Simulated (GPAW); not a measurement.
Runs of GPAW 26.7.0 on CdS (Greenockite). It takes space group P6_3mc (No. 186, hexagonal). Conventional cell: a = 4.150 Å, b = 4.150 Å, c = 6.737 Å, α = 90.00°, β = 90.00°, γ = 120.00°. Cd (site symmetry 3m) has 4 S at 2.53 to 2.54 Å as nearest neighbours. Around S (site symmetry 3m) lie 4 Cd at 2.53 to 2.54 Å. 

| task | level | potentials or basis | spin | cell | k mesh | cutoff (eV) | maxiter | optimizer | fmax | max steps | eigensolver | other keys | gap on the mesh (eV) | pressure (GPa) | relaxed volume (Å³/atom) | largest force (eV/Å) |
| --- | --- | --- | --- | --- | --- | --- | --- | --- | --- | --- | --- | --- | --- | --- | --- | --- |
| relaxation of cell and atoms | RPBE+D4 | the program's PAW data sets (release 1.2.1) made for this functional, pw | off | relaxed | 5 × 5 × 3 | 600 | 150 | FIRE | 0.05 eV/Å | 100 | - | - | 1.37 | -0.2 | (a) | 0.03 |
| single point | PBE | GPAW PAW data sets (gpaw-data 1.2.1), pw | off | as given | 5 × 5 × 3 | 600 | 100 | - | - | - | - | several, not listed | 1.18 | 1.8 | - | 0.06 |
| relaxation of cell and atoms | OLYP+D4 | PAW data sets generated in the run's folder for this functional, pw | off | relaxed | 5 × 5 × 3 | 600 | 150 | BFGS | 0.02 eV/Å | 100 | davidson | - | (c) | 0.0 | 24.41 | - |
| single point | PBE | GPAW PAW data sets (gpaw-data 1.2.1), pw | off | as given | 5 × 5 × 3 | 1200 | 60 | - | - | - | - | several, not listed | 1.17 | 1.9 | - | 0.06 |
| band structure | PBEsol | PAW data sets generated in the run's folder for this functional, pw | SOC, no magnetisation | as given | 5 × 5 × 3 | 600 | 150 | - | - | - | - | - | 1.02 | -1.2 | - | 0.06 |
| band structure | PBE | JTH PAW 2.0, PBE, pw | off | as given | 5 × 5 × 3 | 600 | 150 | - | - | - | - | - | 1.18 | 1.9 | - | 0.07 |
| relaxation of cell and atoms | BLYP+D3 | PAW data sets generated in the run's folder for this functional, pw | off | relaxed | 5 × 5 × 3 | 600 | 150 | BFGS | 0.01 eV/Å | 100 | davidson | - | 1.09 | 0.0 | 25.38 | 0.01 |
| single point | PBE | GPAW PAW data sets (gpaw-data 1.2.1), pw | off | as given | 10 × 10 × 5 | 600 | 60 | - | - | - | - | several, not listed | 1.18 | 1.8 | - | 0.07 |
| band structure | BP86 | PAW data sets generated in the run's folder for this functional, pw | SOC, no magnetisation | as given | 5 × 5 × 3 | 600 | 150 | - | - | - | - | - | (b) | 2.0 | - | 0.06 |
| band structure | M06-L | GPAW PAW data sets (gpaw-data 1.2.1), pw | SOC, no magnetisation | as given | 5 × 5 × 3 | 600 | 150 | - | - | - | - | - | 1.71 | 1.4 | - | 0.07 |
| band structure | PBE | GPAW PAW data sets (gpaw-data 1.2.1), newer versions, pw | off | as given | 5 × 5 × 3 | 600 | 150 | - | - | - | - | - | 1.18 | 1.9 | - | 0.06 |

Alike in all rows: smearing fermi-dirac 0.05 eV.

**Question.** Estimate the missing entries.

**Answer.** (a) 25.07; (b) 1.08; (c) 1.75.

Caveats: the real-space grid changes only in steps as the cell moves (some runs); spin-orbit coupling was added after a scalar SCF, so levels and gaps hold it while energy, forces, pressure and moments don't (some runs); this program's spin-orbit splittings come out too wide for heavy elements (some runs); the program truncates these outside data sets (some runs); the PAW data sets were made with another functional, which shifts forces and pressure a little (some runs).

A k mesh can miss the band edges, and rows without SOC leave out spin-orbit coupling on Cd.

Time and hardware: 11 timed runs behind this (inputs of 4 atoms) needed 24 s to 13 min of wall time each (median 2.3 min), on one thread of Arm Neoverse V1. Among them: PBE single point (3 runs), 24 s to 1.7 min each; BLYP+D3 cell relaxation, 1.9 min; PBEsol band structure, 2.3 min; OLYP+D4 cell relaxation, 3.3 min; BP86 band structure, 3.6 min; M06-L band structure, 13 min. This isn't a like-for-like benchmark. The hosts were shared with other jobs.
